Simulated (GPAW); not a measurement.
The system is BaTiO3.

```
CELL_PARAMETERS angstrom
3.99980 0.00000 0.00000
0.00000 3.99980 0.00000
0.00000 0.00000 4.01800
ATOMIC_POSITIONS crystal
Ba 0.00000 0.00000 0.00000
Ti 0.50000 0.50000 0.49000
O 0.00000 0.50000 0.51700
O 0.50000 0.00000 0.51700
O 0.50000 0.50000 0.01900
```

```yaml
Program: GPAW 26.7.0
Task: relaxation of cell and atoms
Functional: PBEint
Potentials_or_basis: PAW data sets generated in the run's folder for this functional
Cutoff: 800 eV
Basis: pw
k_mesh: 4 × 4 × 4
Occupations: fermi-dirac, width 0.05 eV
Spin: no spin polarisation
```

At the start: pressure -0.2 GPa; volume 12.86 Å³/atom.

Where does the relaxation end?

Over 15 steps the energy falls by 3.3 meV/atom and the volume is 13.00 Å³/atom (+1.1 %); space group P4mm (No. 99, to 0.05 Å).

The path:
```tsv
step	energy change (eV)	largest force (eV/Å)	pressure (GPa)	volume (Å³)
1	0.0000	0.2882	-0.18	64.28
2	-0.0018	0.2416	-0.06	64.27
3	-0.0060	0.0975	0.77	64.25
4	-0.0066	0.0338	0.55	64.28
5	-0.0077	0.0468	0.34	64.35
6	-0.0110	0.1295	-0.26	64.62
7	-0.0137	0.1402	-0.58	64.89
8	-0.0152	0.0755	-0.57	65.10
9	-0.0155	0.0703	-0.45	65.10
10	-0.0160	0.0499	-0.19	65.05
11	-0.0162	0.0386	-0.09	65.02
12	-0.0163	0.0170	-0.08	65.01
13	-0.0163	0.0186	-0.09	65.01
14	-0.0163	0.0147	-0.08	65.00
15	-0.0163	0.0065	-0.04	64.99
```

Final structure:
```cif
data_structure
_symmetry_space_group_name_H-M 'P 1'
_symmetry_Int_Tables_number 1
_cell_length_a 3.9771
_cell_length_b 3.9771
_cell_length_c 4.1087
_cell_angle_alpha 90.000
_cell_angle_beta 90.000
_cell_angle_gamma 90.000
_cell_volume 64.99
loop_
_atom_site_label
_atom_site_type_symbol
_atom_site_fract_x
_atom_site_fract_y
_atom_site_fract_z
_atom_site_occupancy
Ba1 Ba 0.00000 0.00000 0.99571 1
Ti1 Ti 0.50000 0.50000 0.47867 1
O1 O 0.00000 0.50000 0.51844 1
O2 O 0.50000 0.00000 0.51844 1
O3 O 0.50000 0.50000 0.03192 1
```

Caveat: the k mesh is coarse; the real-space grid changes only in steps as the cell moves.

The PBEint cell relaxation behind this (5 atoms in its input) took 19 min of wall time on one thread of Arm Neoverse N1. The host was shared with other jobs, which can slow a run.
